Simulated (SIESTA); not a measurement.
YN:

```
CELL_PARAMETERS angstrom
0.00000 2.64799 2.64799
2.64799 0.00000 2.64799
2.64799 2.64799 0.00000
ATOMIC_POSITIONS crystal
Y 0.00000 0.00000 0.00000
N 0.25000 0.25000 0.25000
```

The cell comes from a database or a generator and needn't be the stable form of this composition.

Base run:

```yaml
Program: SIESTA 5.4.2
Functional: LDA
Potentials_or_basis: PseudoDojo 0.4 standard (LDA files)
Basis: DZP (energy shift 0.003 Ry; two zetas on semicore shells)
Grid_cutoff: 800 Ry
Energy_shift: 0.003 Ry
k_mesh: 9 × 9 × 9
Occupations: fermi-dirac, width 0.05 eV
Spin: no spin polarisation
```

Its results: band gap on the k mesh 2.17 eV, indirect (least direct gap 2.18 eV); pressure -5.1 GPa.

The run is repeated on the same cell with these changes: functional from LDA to PBEsol; potentials or basis from PseudoDojo 0.4 standard (LDA files) to PseudoDojo 0.4 standard (PBEsol files). What comes out?

Band gap on the k mesh 2.14 eV, indirect (least direct gap 2.20 eV); pressure -2.5 GPa.

Caveats: the basis of atomic orbitals isn't converged, which shifts pressures, moduli and gaps; the mesh misses the band edges, which the band path finds closer together (some runs).

Not every run made on this cell is shown here.

Wall-clock times with 2 atoms in the input: LDA band structure, 60 s; PBEsol band structure, 62 s. They ran on one thread of Arm Neoverse V1. Launch command of the longer: `siesta < YN.fdf > YN.out 2>&1`. The times give a sense of scale, and aren't a controlled comparison. The hosts were shared with other jobs.
